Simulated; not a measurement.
The system is NbW.

```
W Nb
1.0
     1.61743   -2.27363    0.00000
     1.61743    2.27363    0.00000
     0.00000    0.00000    4.59849
W Nb
1 1
Cartesian
  1.6174 0.0000 2.2992
  0.0000 0.0000 0.0000
```

The cell comes from a database or a generator and needn't be the stable form of this composition.

Base run:

| Item | Value |
| --- | --- |
| Program | unnamed code |
| Functional | PBEsol |
| Potentials or basis | all-electron LAPW, scalar-relativistic |
| Cutoff | 273 eV |
| Density cutoff | 1091 eV |
| Basis error allowed | 0.001 eV/atom |
| k mesh | 10 × 10 × 6 |
| Occupations | fermi-dirac, width 0.05 eV |
| Spin | no spin polarisation |

Its results: pressure -6.7 GPa.

After a change of settings the same cell gave: pressure -11.4 GPa. Which change was it?
A. potentials or basis from all-electron LAPW, scalar-relativistic to all-electron LAPW, non-relativistic
B. functional from PBEsol to LDA
C. potentials or basis from all-electron LAPW, scalar-relativistic to all-electron PAW datasets made for the crystal
D. k mesh from 10 × 10 × 6 to 8 × 8 × 4

B.

LDA binds more tightly than PBEsol, so the same cell stands under less pressure.

Not every run made on this cell is shown here.

Wall times with 2 atoms in the input: LDA band structure, 1.7 min; PBEsol band structure (5 runs), 74 s to 2.1 min each. They ran on one thread of Arm Neoverse N1 or Intel Xeon at 2.5 GHz (Skylake/Cascade Lake). The times give a sense of scale, and aren't a controlled comparison. The hosts were shared with other jobs. The program was a development build.
